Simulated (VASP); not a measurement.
Write the native input for VASP 6.6.1 that does the following.

| Item | Value |
| --- | --- |
| Task | single point |
| Functional | PBE |
| Potentials or basis | VASP PAW PBE potentials, release 64 (Zr_sv, N) |
| Cutoff | 520 eV |
| k mesh | 20 × 20 × 20 |
| Occupations | gaussian, width 0.15 eV |
| Spin | no spin polarisation |
| Dipole correction | no |
| Further INCAR settings | ALGO = Fast; EDIFF = 1e-06; NBANDS = 16 |

The structure of ZrN lies in POSCAR:

```
ZrN
1.0
   -0.4950249862      2.0654490803      2.0654490803
    2.0654490803     -0.4950249862      2.0654490803
    2.0654490803      2.0654490803     -0.4950249862
Zr N
1 1
Direct
    0.0000000000      0.0000000000      0.0000000000
    0.5000000000      0.5000000000      0.5000000000
```

The input as run:

INCAR

```
  ALGO = Fast
  EDIFF = 1E-6
  ENCUT = 520
  GGA = PE
  ISIF = 2
  ISMEAR = 0
  LASPH = True
  LCHARG = False
  LREAL = False
  LWAVE = False
  NBANDS = 16
  NELM = 100
  PREC = Accurate
  SIGMA = 0.15
```

KPOINTS

```
k-points
0
Gamma
  20 20 20
```

Potentials or basis: VASP PAW PBE potentials, release 64 (Zr_sv, N).

Command:

```console
$ cat potpaw_PBE.64/Zr_sv/POTCAR potpaw_PBE.64/N/POTCAR > POTCAR
$ mpirun -np 1 vasp_std > vasp.out
```

It gave:

```json
{
 "Pressure": "1.7 GPa",
 "Band gap on the k mesh": "none (metal or under the smearing width)"
}
```

Wall time 2.2 min on 1 thread of Intel(R) Xeon(R) Platinum 8559C (Emerald Rapids), on a shared host, peak memory 0.38 GiB.
